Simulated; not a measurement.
Set up this calculation, as the native input.

| Property | Result |
| --- | --- |
| Task | single point |
| Functional | HSE06 form with a typed share of exact exchange |
| Potentials or basis | built-in PAW |
| Cutoff | 420 eV (not typed: the program's choice for these potentials) |
| k mesh | 4 × 4 × 4 |
| Occupations | fermi-dirac, width 0.05 eV |
| Spin | no spin polarisation |
| Screening (1/Å) | 0.2 |
| Share of exact exchange | 0.25 |

Crystal: TlSbTe2.

```xyz
4
Lattice="2.2125 1.2774 7.7677 -2.2125 1.2774 7.7677 0.0000 -2.5548 7.7677" Properties=species:S:1:pos:R:3 pbc="T T T"
Tl    0.0000    0.0000    0.0000
Te    0.0000    0.0000   17.6404
Te    0.0000    0.0000    5.6626
Sb    0.0000    0.0000   11.6515
```

The input as run:

input

```
crystal:
  lattice:
    - [2.2125, 1.2773874706, 7.7676666667]
    - [-2.2125, 1.2773874706, 7.7676666667]
    - [0.0, -2.5547749412, 7.7676666667]
  atoms:
    - { symbol: Tl, position: [0.0, 0.0, 0.0] }
    - { symbol: Te, position: [0.757, 0.757, 0.757] }
    - { symbol: Te, position: [0.243, 0.243, 0.243] }
    - { symbol: Sb, position: [0.5, 0.5, 0.5] }
hamiltonian:
  xc: { exchange: pbe, correlation: pbe, exx: { coeff: 0.25, omega: 0.2 } }
  pseudopotentials: { kind: paw }
kpoints:
  mp_grid: { grid: [4, 4, 4] }
scf:
  occupations: { method: fermi_dirac, width: 0.05 }
output:
  forces: true
  stress: true
  eigenvalues: true
```

It gave:

```yaml
Pressure: 0.1 GPa
Largest_force: 0.546 eV/Å
Band_gap_on_the_k_mesh: 0.23 eV, direct
```

Caveat: spin-orbit coupling is left out, which as a rule narrows the gap of such compounds by several tenths of an eV; the PAW data sets come from PBE, with cores solved anew for the run's functional, which leaves a small shift of forces and pressure; the thresholds are loose for stress.

Run time: 36 s on 1 × NVIDIA H100 80GB HBM3 with 2 threads of AMD EPYC 7R13 Processor (Zen 3) (shared host), peak memory 3.3 GiB.
